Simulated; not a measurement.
The system is MnI2.

```xyz
3
Lattice="4.1600 0.0000 0.0000 -2.0800 3.6027 0.0000 0.0000 0.0000 6.8200" Properties=species:S:1:pos:R:3 pbc="T T T"
I     2.0800    1.2009    5.1150
I     0.0000    2.4018    1.7050
Mn    0.0000    0.0000    0.0000
```

Base run:

| Quantity | Value |
| --- | --- |
| Program | unnamed code |
| Functional | PBE |
| Potentials or basis | built-in PAW |
| Cutoff | 420 eV (not typed: the program's choice for these potentials) |
| k mesh | 6 × 6 × 4 |
| Occupations | fermi-dirac, width 0.05 eV |
| Spin | collinear spin, ferromagnetic start |
| Starting moments | [0.0, 0.0, 8.0] μB |
| Fixed moment | 8 μB |

Its results: pressure 7.7 GPa; site moments I +0.70; Mn +5.02 μB; largest force 1.399 eV/Å.

Problem. The run is repeated on the same cell with these changes: fixed moment from 8 μB to 6 μB; moments at the start from [0.0, 0.0, 8.0] to [0.0, 0.0, 6.0]. What comes out?

Solution. Pressure 1.9 GPa; site moments I +0.31; Mn +4.70 μB; largest force 0.276 eV/Å.

Caveats: the cell's inner coordinates are idealised or old, which leaves forces on the atoms; this functional lacks dispersion, which binds the layers, so the pressure and a relaxed spacing across them are unreliable; the total moment is fixed, so each spin has its own Fermi level; the thresholds are loose for stress.

Run times: of two timed runs behind this (PBE single point; inputs of 3 atoms), the shorter needed 6.6 s of wall time and the longer 7 s, on 2 threads of Arm Neoverse V1. Launch command: `dft run input.yaml --threads 2 --pin off --max-ram 5632MiB --backend cpu --events-out ev --progress --plain --runs-dir out`. The hosts were shared with other jobs. The program was a development build.
